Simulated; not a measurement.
BaF₂ — ¹³⁷Ba nuclear quadrupole resonance

Cell: a computed structure from the Materials Project (it need not be an observed phase).

```cif
data_BaF2
_symmetry_space_group_name_H-M 'Pnma'
_symmetry_Int_Tables_number 62
_cell_length_a 6.7135
_cell_length_b 4.0526
_cell_length_c 7.9785
_cell_angle_alpha 90.000
_cell_angle_beta 90.000
_cell_angle_gamma 90.000
loop_
_atom_site_label
_atom_site_type_symbol
_atom_site_symmetry_multiplicity
_atom_site_Wyckoff_symbol
_atom_site_fract_x
_atom_site_fract_y
_atom_site_fract_z
Ba Ba 4 c 0.2492 0.7500 0.1168
F5 F 4 c 0.0304 0.2500 0.3296
F6 F 4 c 0.6423 0.2500 0.5693
```

One atom of each set is listed.

The numbers come from a DFT calculation (PBE, plane waves and PAW, scalar-relativistic, 420 eV cutoff, Γ-centred 3×5×3 k-points, Fermi–Dirac smearing 0.02 eV).

¹³⁷Ba: I = 3/2, Q = 236.0 mb (year-2017 value). Static lattice, zero field.

Question: At which frequencies do the ¹³⁷Ba NQR lines lie?

Answer: For I = 3/2 there is one line, ν = (|C_Q|/2)(1 + η²/3)^½.

```
site  atoms  V_zz (10²¹ V/m²)  C_Q (MHz)     η  line frequencies (MHz)
  Ba      4             -7.31      -41.7  0.77                    22.8
```

Question: And for 135Ba (I = 3/2, Q = 153.0 mb) on Ba?

Answer: C_Q scales with Q to -27.0 MHz, with lines at 14.8 MHz.

Without spin–orbit coupling (the program notes it for Ba) the gradients can shift by some per cent, and by up to a factor of two, as the program warns.

Hardware: 1 thread of Arm Neoverse V2 (aarch64; 8 cores open to the job, memory cap 2.5 GiB, no GPU), a shared host with a load of 0.6 a core. Wall time 17 s, CPU time 17 s, peak memory 0.54 GiB.
